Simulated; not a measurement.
# Polymorphs of ZrSiRu

Computed with DFT PBE, scalar-relativistic, plane waves, PAW. All cells share a 420 eV cutoff and Γ-centred k meshes spaced at most 0.3 Å⁻¹ (0.19 for metals, 2π included).

These are static lattice energies at zero pressure. The comparison covers the computed candidates alone. The k mesh leaves about 4 meV/atom of noise in metals. No run is spin-polarised.

```tsv
#	started from	space group	atoms	V (Å³/atom)	ΔE (meV/atom)	gap on mesh (eV)
1	database cell	P-62m (No. 189)	9	16.0	0	0.00
2	sites of a reported KZnP cell, changed	P6_3/mmc (No. 194)	6	16.3	267	0.00
```

The lowest structure: Space group P-62m (No. 189), hexagonal, a = 6.698 Å, c = 3.715 Å. Zr has 5 Si at 2.74–2.78 Å and 6 Ru at 2.94–3.05 Å (next Zr at 3.49 Å); around Si on Wyckoff site b (1 atom of the primitive cell) lie 6 Ru at 2.48 Å and 3 Zr at 2.78 Å; Si on Wyckoff site c (2 atoms of the primitive cell) is coordinated by 3 Ru at 2.58 Å and 6 Zr at 2.74 Å; around Ru lie 4 Si at 2.48–2.58 Å, 2 Ru at 2.84 Å and 6 Zr at 2.94–3.05 Å. Its energy against the elements is -0.94 eV/atom. Energies over the elements count from the lowest elemental structures computed at the same level, with no empirical corrections.

```cif
data_structure
_symmetry_space_group_name_H-M 'P-62m'
_symmetry_Int_Tables_number 189
_cell_length_a 6.6983
_cell_length_b 6.6983
_cell_length_c 3.7153
_cell_angle_alpha 90.000
_cell_angle_beta 90.000
_cell_angle_gamma 120.000
_cell_volume 144.36
loop_
_atom_site_label
_atom_site_type_symbol
_atom_site_symmetry_multiplicity
_atom_site_Wyckoff_symbol
_atom_site_fract_x
_atom_site_fract_y
_atom_site_fract_z
_atom_site_occupancy
Zr1 Zr 3 g 0.58536 0.00000 0.50000 1
Si1 Si 1 b 0.00000 0.00000 0.50000 1
Si2 Si 2 c 0.33333 0.66667 0.00000 1
Ru1 Ru 3 f 0.24445 0.00000 0.00000 1
```

The second: Space group P6_3/mmc (No. 194), hexagonal, a = 4.293 Å, c = 6.129 Å. Zr is coordinated by 6 Ru at 2.91 Å, 6 Si at 2.91 Å and 2 Zr at 3.06 Å; Si is coordinated by 3 Ru at 2.48 Å, 6 Zr at 2.91 Å and 2 Ru at 3.06 Å; Ru is coordinated by 3 Si at 2.48 Å, 6 Zr at 2.91 Å and 2 Si at 3.06 Å.

Run times: 9 of the runs behind this (inputs of 2 to 9 atoms) needed 1.4 s to 2.5 min of wall time each (median 22 s), on 1 to 4 threads of various Arm Neoverse and Intel Xeon processors (where recorded). Launch command of the longest: `dft run input.yaml --threads 1 --pin off --max-ram 2560MiB --backend cpu --events-out ev --progress --plain --runs-dir out`. Some hosts were shared, and the program was a development build.
